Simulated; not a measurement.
ThTe:

```xyz
2
Lattice="3.8380 0.0000 0.0000 0.0000 3.8380 0.0000 0.0000 0.0000 3.8380" Properties=species:S:1:pos:R:3 pbc="T T T"
Th    1.9190    1.9190    1.9190
Te    0.0000    0.0000    0.0000
```

Base run:

* Program: an electronic-structure code
* Functional: LDA
* Potentials or basis: built-in PAW
* Cutoff: 420 eV (not typed: the program's choice for these potentials)
* k mesh: 7 × 7 × 7
* Occupations: fermi-dirac, width 0.05 eV
* Spin: no spin polarisation

Its results: band gap on the k mesh none (metal or under the smearing width); pressure -4.0 GPa.

Q: The run is repeated on the same cell with these changes: functional from LDA to revPBE. What comes out?

A: Band gap on the k mesh none (metal or under the smearing width); pressure 2.3 GPa.

revPBE binds less tightly than LDA, so the same cell stands under more pressure.

Caveats: spin-orbit coupling is left out, which moves the levels of the heavy elements; the PAW data sets come from PBE, with cores solved anew for the run's functional, which leaves a small shift of forces and pressure.

Wall-clock times with 2 atoms in the input: LDA band structure, 2.2 s; revPBE band structure, 2.4 s. They ran on 2 threads of Arm Neoverse V2. This isn't a like-for-like benchmark. The hosts were shared, so the times are rough. The program was a development build.
